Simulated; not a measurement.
**OsRu: strain energy, fitted**

OsRu, P-6m2, a = 2.735 Å, c = 4.328 Å. The structure is a Materials Project entry; whether it is the stable form wasn't checked. The program: PBE, PAW, 420 eV, Γ-centred 18×18×10 mesh on 2 atoms, Gaussian smearing 0.10 eV; no spin polarisation. Series: strain along c alone, the other axes held, atoms fixed by symmetry; x is the strain in per cent. y is the free energy over the unstrained cell, V0 = 14.021 Å³/atom.

| x (%) | y (meV/atom) |
| --- | --- |
| -6.0 | ? |
| -4.0 | 54.02 |
| -2.0 | 12.84 |
| 0.0 | 0.00 |
| 2.0 | 11.78 |
| 4.0 | 44.93 |
| 6.0 | 96.29 |

Q: Fit y = c2 x² + c3 x³ to the other rows, turn c2 into a modulus, and predict the missing energy.

A: Least squares on the rows shown. y = 3.0937 x² − 0.070001 x³. In eV per unit strain² c2 is 30.94; this is C33 with relaxed ions (E = ½ C33 V0 ε²): 2 × 30.94 × 160.2 / (14.021) = 707 GPa. At x = -6.0 the fit asked for gives 126.49 meV/atom. The run gave 128.12 meV/atom, so the fit is 1.63 meV/atom too low, 1.3 % of the span of the series, against an rms of 0.07 meV/atom on the fitted rows. The row lies outside the fitted range. With a term in x⁴ added, a fit to the same known rows predicts 126.99 meV/atom, which recovers part of the miss; the known rows don't hold the rest.

Spin–orbit coupling is left out, which can shift energies with elements as heavy as these.

Cost: 7 of the runs behind this (PBE single point; inputs of 2 atoms) took 7.3 to 7.5 s of wall time each (median 7.3 s), on one thread (processor not recorded). The program was a development build.
